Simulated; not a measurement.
A sound run on CoPtO2 (R-3m), free moments from the typed start (DFT, PBE, PAW with the program's default frozen-core files, scalar-relativistic):

```yaml
crystal:
  lattice:
    - [1.4122699173, 0.8153744169, 5.9393891094]
    - [-1.4122699173, 0.8153744169, 5.9393891094]
    - [0.0, -1.6307488338, 5.9393891094]
  atoms:
    - { symbol: Co, position: [0.5, 0.5, 0.5], spin: 2.0 }
    - { symbol: Pt, position: [0.0, 0.0, 0.0], spin: 0.6 }
    - { symbol: O, position: [0.88775597, 0.88775597, 0.88775597] }
    - { symbol: O, position: [0.11224403, 0.11224403, 0.11224403] }
magnetization:
  spin_polarized: true
kpoints:
  mp_grid: { grid: [12, 12, 12] }
scf:
  occupations: { method: fermi_dirac, width: 0.05 }
  lower_state_search: "off"
hamiltonian:
  xc: pbe
  pseudopotentials: { kind: paw }
output:
  forces: true
  stress: true
  eigenvalues: true
  populations: true
  dos: { projected: true, de: 0.1, e_range: [-8, 5] }
  write_density: true
  write_potential: true
  elf: true
  volumetric_format: npy
```

It converged in 18 iterations. The moments died out: the run ends unmagnetised. Pressure 6.33 GPa.

The input is then changed, output keys apart:

```diff
-    - { symbol: Co, position: [0.5, 0.5, 0.5], spin: 2.0 }
-    - { symbol: Pt, position: [0.0, 0.0, 0.0], spin: 0.6 }
+    - { symbol: Co, position: [0.5, 0.5, 0.5], spin: 2.0, spin_axis: [0, 0, 1] }
+    - { symbol: Pt, position: [0.0, 0.0, 0.0], spin: 0.6, spin_axis: [0, 0, 1] }
-  spin_polarized: true
+  noncollinear: true
+  spin_orbit: true
-  mp_grid: { grid: [12, 12, 12] }
+  mp_grid: { grid: [8, 8, 8] }
+  mixing: { preconditioner: resta }
-  pseudopotentials: { kind: paw }
+  pseudopotentials: { kind: paw_fr }
```

Question: What happens?

Answer: The run converged. Free energy -18817.2896 eV against -18782.4051 eV (not comparable, since the functional, the files or the filling changed), cell moment 0.00 μB, pressure 6.19 GPa. These settings were drawn wide on purpose, so the numbers show their effect and aren't offered as converged values.
```
Warning: output.stress: scf.convergence.dr2_threshold = 1e-7 eV (the SCF's general default) is looser than the 4e-10 eV advised for a printed stress (1e-10 eV for each atom of the cell: 4). What an SCF threshold leaves in a stress goes as its square root, and in the free energy as the threshold itself, and one threshold admits the most on a small cell: of the crystals measured, under no hybrid fun …
basis.fft_grid_basis auto: the FFT boxes are laid along the combinations [[1, -1, 0], [0, 1, 0], [0, -1, 1]] of the cell's own vectors, 2.825, 6.159 and 2.825 Å long. The dense box has 20×45×20 points. Along the cell's own vectors, as sized, it would have 45×45×45, 5.06 times as many. Of the 6 symmetry operations that the crystal satisfies within crystal.symmetry.tolerance (time reversal apart; of …
Engine: dft
Pseudopotentials: kind: paw_fr
Pseudopotential: Co, paw_fr, valence charge 17, recommended cutoff 420 eV (normal), Co.paw#standard-fr
Pseudopotential: Pt, paw_fr, valence charge 18, recommended cutoff 420 eV (normal), Pt.paw#standard-fr
Pseudopotential: O, paw_fr, valence charge 6, recommended cutoff 420 eV (normal), O.paw#standard-fr
Functional definition: PBE
  parameter kappa = 0.804
  parameter beta = 0.06672455060314922
  exchange = pbe_x(kappa = kappa, mu = beta*pi^2/3)
  correlation = pbe_c(beta = beta)
Crystal: 4 atoms, lattice volume = 41.036 Å³
[...]
  P = ⅓ Tr σ = 6.1943 GPa (61.943 kbar)
--- Band table (eV; the first three rows and the last of 65) ---
  k-point 0: bands = ["-81.9829", "-81.9829", "-79.0860", "-79.0859", "-47.2784", "-47.2784", "-43.6075", "-43.6075", "-41.7732", "-41.7732", "-41.7546", "-41.7546", "-32.4940", "-32.4940", "-31.9869", "-31.9869", "-5.0510", "-5.0510", "-3.1147", "-3.1147", "6.8910", "6.8910", "9.4567", "9.4567", "10.0467", "10.0467", "10.0527", "10.0527", "11.9819", "11.9819", "12.6890", "12.6890", "13.2403", "13 …
  k-point 1: bands = ["-81.9805", "-81.9805", "-79.0849", "-79.0848", "-47.2860", "-47.2860", "-43.6114", "-43.6114", "-41.7809", "-41.7809", "-41.7555", "-41.7555", "-32.5017", "-32.5017", "-32.0216", "-32.0216", "-4.8703", "-4.8703", "-3.1008", "-3.1008", "7.1172", "7.1172", "9.5776", "9.5776", "9.8749", "9.8749", "10.1425", "10.1425", "12.2648", "12.2648", "12.4295", "12.4295", "12.7226", "12.7 …
  k-point 2: bands = ["-81.9747", "-81.9747", "-79.0822", "-79.0822", "-47.3043", "-47.3043", "-43.6207", "-43.6207", "-41.8003", "-41.8003", "-41.7566", "-41.7566", "-32.5229", "-32.5229", "-32.1014", "-32.1014", "-4.3958", "-4.3958", "-3.0798", "-3.0798", "7.6555", "7.6555", "8.9416", "8.9416", "10.2732", "10.2732", "10.3572", "10.3572", "11.2539", "11.2539", "12.0963", "12.0963", "12.1822", "12 …
  k-point 64: bands = ["-81.9829", "-81.9829", "-79.0859", "-79.0859", "-47.2784", "-47.2784", "-43.6075", "-43.6075", "-41.7732", "-41.7732", "-41.7546", "-41.7546", "-32.4942", "-32.4941", "-31.9869", "-31.9869", "-4.8056", "-4.8056", "-3.5035", "-3.5035", "8.5178", "8.5178", "9.2100", "9.2100", "9.8919", "9.8919", "10.1834", "10.1834", "10.1933", "10.1933", "12.4354", "12.4354", "12.4993", "12. …
--- Löwdin populations: 4 sites ---
  site symbol       q [e]
     0     Co     15.9597
     1     Pt     17.5265
     2      O      6.6501
     3      O      6.6501
  spilling = 0.004544 (of n_electrons = 47.000000)
```

Time and hardware: of two timed runs behind this (inputs of 4 atoms), the shorter took 21 s of wall time and the longer 53 s, on 2 threads of AMD EPYC 7R43 (Zen 3). Launch command: `dft run input.yaml --threads 2 --pin off --max-ram 6144MiB --backend cpu --events-out ev --progress --plain --runs-dir out`. The hosts were shared with other jobs. The program was a development build.
